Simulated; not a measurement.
**NaHg₂, one cell by several methods**

```
Na Hg
1.0
     4.94375    0.00000    0.00000
    -2.47187    4.28141    0.00000
     0.00000    0.00000    3.17564
Na Hg
1 2
Cartesian
  0.0000 0.0000 0.0000
  0.0000 2.8543 1.5878
  2.4719 1.4271 1.5878
```

Atom numbers follow the list: Na1, Hg2, Hg3.

The cell is COD entry 2310236, as deposited and not checked against the literature; nothing was relaxed. The listed cell was then made from it by scaling, straining or moving an atom.

Spin–orbit coupling is left out, though it moves levels of the heavy atoms by tenths of an eV or more.

All numbers are computed: DFT, PBE, PAW with the program's default frozen-core files, scalar-relativistic; DFT, PBE, all-electron PAW with datasets made for the crystal, scalar-relativistic; DFT, PBE, all-electron LAPW, scalar-relativistic.

For PAW: a Γ-centred 8×8×10 k mesh, Fermi–Dirac smearing of 0.05 eV, cutoff 420 eV, no spin polarisation. The crystal-made all-electron datasets (AE datasets) take a cutoff of 260 eV at this cell. LAPW targets a basis error of 1 meV/atom. The runs share mesh, smearing and spin set-up. Plane-wave (PAW) pressures include the program's estimate of the Pulay term.

Stress and pressure are positive in compression.

The change that made this cell: volume scaled by 0.95.

Spin–orbit coupling is left out, which moves gradients at and beside heavy atoms by some per cent and at worst by a factor of two.

In a metal, gradients converge slowly with the k mesh: the values move by tens of per cent from one mesh to another, at times in sign, so only the comparison on one mesh counts.

| quantity | PAW | AE datasets | LAPW |
| --- | --- | --- | --- |
| pressure (GPa) | 5.02 | 5.02 | 5.02 |
| stress xx (GPa) | 5.45 | 5.45 | 5.45 |
| stress zz (GPa) | 4.15 | 4.15 | 4.15 |
| field gradient Vzz at Na1 (10²¹ V/m²) | 0.51 | 0.52 | – |
| field gradient Vzz at Hg2 (10²¹ V/m²) | 14.50 | 14.35 | – |

PAW's pressure differs from the LAPW value by about 0.01 GPa or less.

Run times: 3 timed runs behind this (inputs of 3 atoms) needed 12 s to 1.7 min of wall time each, on one thread of AMD EPYC (Zen 3). Launch command: `dft run input.yaml --threads 1 --pin off --max-ram 4096MiB --backend cpu --events-out ev --progress --plain --runs-dir out`. The hosts were shared with other jobs. The program was a development build.
